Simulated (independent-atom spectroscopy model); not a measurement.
## Electron backscattering and penetration of RbInTe₂

Material: RbInTe₂, density 5.035 g/cm³ (from a DFT-relaxed cell). Monte Carlo simulation with 6000 electron tracks, free-atom Dirac elastic cross sections and the Joy-Luo stopping power; no straggling, secondaries or channelling.

Beam tilt 70° from the normal.

| beam (keV) | backscatter coefficient | mean exit energy / beam energy | depth holding 99 % of tracks (nm) | median deposition depth (nm) | radius holding 90 % of exits (nm) |
| --- | --- | --- | --- | --- | --- |
| 5 | 0.63 | 0.81 | 190 | 43 | 110 |
| 10 | 0.64 | 0.83 | 550 | 130 | 320 |
| 15 | 0.63 | 0.84 | 1100 | 280 | 570 |

Run: 0.67 s of CPU time on 1 thread of Intel(R) Xeon(R) Processor @ 2.60GHz (shared host), peak memory 0.87 GiB.
